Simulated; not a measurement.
input.yaml

```yaml
crystal:
  lattice:
    - [0.0, 2.4125734718, 2.4125734718]
    - [2.4125734718, 0.0, 2.4125734718]
    - [2.4125734718, 2.4125734718, 0.0]
  atoms:
    - { symbol: Sc, position: [0.0, 0.0, 0.0] }
    - { symbol: C, position: [0.5, 0.5, 0.5] }
basis:
  ecutwfc: 420
kpoints:
  mp_grid: { grid: [16, 16, 16] }
hamiltonian:
  xc: pbesol
scf:
  occupations: { method: gaussian, width: 0.1 }
output:
  forces: true
  stress: true
  eigenvalues: true
```

It can be run as
```bash
dft run input.yaml --threads 1 --pin off --backend cpu --events-out ev --progress --plain --runs-dir out  # memory cap (--max-ram) not shown
```

The calculation used DFT PBEsol, scalar-relativistic, plane waves, PAW.

Abridged output (iterations and final results):

```
SCF iter   1: F=—  HF=-2358.283393 eV  |F-HF|=—  |Δ(HF+E_count)|=         —  Δρ=7.23e-3  dr2=1.73e-2  ethr=1.77e-3  ⟨swp⟩=4.1  Hψ=8112  notcnv=0
SCF iter   2: F=—  HF=-2358.278441 eV  |F-HF|=—  |Δ(HF+E_count)|=   4.95e-3  Δρ=3.95e-3  dr2=5.73e-3  ethr=1.15e-4  ⟨swp⟩=1.0  Hψ=2900  notcnv=0
SCF iter   3: F=—  HF=-2358.276925 eV  |F-HF|=—  |Δ(HF+E_count)|=   1.52e-3  Δρ=3.98e-4  dr2=2.23e-5  ethr=3.82e-5  ⟨swp⟩=2.0  Hψ=2185  notcnv=0  defer=2
SCF iter   4: F=—  HF=-2358.276927 eV  |F-HF|=—  |Δ(HF+E_count)|=   1.78e-6  Δρ=7.70e-5  dr2=1.04e-6  ethr=1.48e-7  ⟨swp⟩=2.1  Hψ=2393  notcnv=0  defer=2
SCF iter   5: F=-2358.276927 eV  HF=-2358.276927 eV  |F-HF|=1.76e-9  |Δ(HF+E_count)|=   4.06e-7  Δρ=6.68e-6  dr2=9.19e-9  ethr=6.92e-9  ⟨swp⟩=2.8  Hψ=2655  notcnv=0  defer=2
SCF iter   6: F=-2358.276927 eV  HF=-2358.276927 eV  |F-HF|=4.64e-11  |Δ(HF+E_count)|=   2.12e-9  Δρ=9.04e-7  dr2=7.29e-11  ethr=6.13e-11  ⟨swp⟩=2.6  Hψ=5386  notcnv=0
SCF 1 converged in 6 iterations: F = -2358.276927 eV  dr2 = 7.29e-11
SCF converged after 6 iterations
Free energy (F): -2358.276927 eV
Harris-Foulkes:  -2358.276927 eV  (|F-HF|=4.64e-11)
Internal energy: -2358.270071 eV  (E = F + TS)
E sigma→0 (E₀):  -2358.273499 eV
Entropy (-TS):   -0.006856 eV (-3.428 meV/atom)
Fermi energy:    9.182004 eV
--- Per-component energies (eV) ---
  E_band       = -138.478978
  E_kinetic    = 343.562582
  E_local      = -825.018763  (includes V_loc(G=0)·N_el)
  E_nonlocal   = 108.256792
  E_hartree    = 270.830626
  E_xc         = -150.205291
  E_vxc        = -186.804094  (∫ρ·V_xc dr)
  E_paw        = -1025.498874  (= ΣΔE_a)
  E_vpaw       = -120.136734  (= ΣTr[D̂ρ^β])
  E_aug_tail   = 0.000009  (compensation charges beyond the density's cutoff)
  E_ewald      = -1080.347278
  E_core_change = 0.150126  (= ΣΔE_core)
  E_smearing   = -0.006856  (= −TS)
--- Forces (eV/Å), atoms counted from 1 ---
  atom   1  Sc     0.00000000     0.00000000     0.00000000
  atom   2  C      0.00000000     0.00000000     0.00000000
--- Stress (GPa, compression-positive) ---
      -15.664402       0.000000       0.000000
        0.000000     -15.664402       0.000000
        0.000000       0.000000     -15.664402
  P = ⅓ Tr σ = -15.6644 GPa (-156.644 kbar)
--- Band table (eV; the first three rows and the last of 145) ---
  k-point 0: bands = ["-38.4849", "-17.0696", "-17.0696", "-17.0696", "-0.8090", "11.1651", "11.1651", "11.1651", "12.0390", "12.0390", "12.0390", "12.9874"]
  k-point 1: bands = ["-38.4834", "-17.0823", "-17.0708", "-17.0708", "-0.7456", "10.7271", "10.8615", "10.8615", "12.1456", "12.1456", "12.2757", "13.2913"]
  k-point 2: bands = ["-38.4792", "-17.1184", "-17.0743", "-17.0743", "-0.5599", "9.9020", "10.3057", "10.3057", "12.3443", "12.3443", "12.5786", "13.9597"]
  k-point 144: bands = ["-38.4331", "-17.2635", "-17.2635", "-17.1843", "1.2078", "7.8363", "7.8363", "8.2348", "13.3584", "13.3584", "14.5276", "15.2322"]
```

The calculation finished and met its thresholds.

The PBEsol single point behind this (2 atoms in its input) took 2.6 s of wall time on one thread (processor not recorded). The program was a development build.
